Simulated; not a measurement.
## CaC2: the effect of target pressure

Crystal: CaC2.

```xyz
3
Lattice="-1.9343 1.9343 3.2021 1.9343 -1.9343 3.2021 1.9343 1.9343 -3.2021" Properties=species:S:1:pos:R:3 pbc="T T T"
Ca    0.0000    0.0000    0.0000
C     0.0000    0.0000    2.5752
C     0.0000    0.0000    3.8290
```

The cell comes from a database or a generator and needn't be the stable form of this composition.

Alike in all runs:

* Program: an electronic-structure code
* Task: relaxation of cell and atoms
* Functional: PBEsol
* Potentials or basis: built-in PAW
* Cutoff: 420 eV (not typed: the program's choice for these potentials)
* k mesh: 10 × 10 × 10
* Occupations: fermi-dirac, width 0.05 eV
* Spin: no spin polarisation

Each run relaxes the cell or the atoms first.

```tsv
target pressure	relaxed volume (Å³/atom)	gap on the mesh (eV)
0 GPa	15.42	1.05
2 GPa	14.93	0.91
5 GPa	?	?
10 GPa	13.55	0.45
20 GPa	12.43	none
30 GPa	11.61	none
```

Question: What does the run with target pressure 5 GPa give?

Answer: Relaxed volume 14.33 Å³/atom; gap on the mesh 0.72 eV.

Worked out: In Murnaghan's law V^(-B') rises as a straight line in P. The other rows fit best with B' = 3.6, V0 = 15.41 Å³/atom and B0 = 61 GPa, which gives 14.35 Å³/atom at 5 GPa, against the run's 14.33.

Caveats: the plane-wave basis is chosen anew once the cell has moved, so the energies of steps on either side of that aren't comparable; the PAW data sets come from PBE, with cores solved anew for the run's functional, which leaves a small shift of forces and pressure; the volume moved by over 15 % (some runs).

A k mesh can miss the band edges.

A gap of «none» marks a metal or a gap under the smearing width.

Cost: 6 timed runs behind this (PBEsol cell relaxation; inputs of 3 atoms) took 4.8 to 6 s of wall time each (median 5.1 s), on 2 threads of AMD EPYC 9R45 (Zen 5). Launch command: `dft run input.yaml --threads 2 --pin off --max-ram 5632MiB --backend cpu --events-out ev --progress --plain --runs-dir out`. The hosts were shared, and the program was a development build.
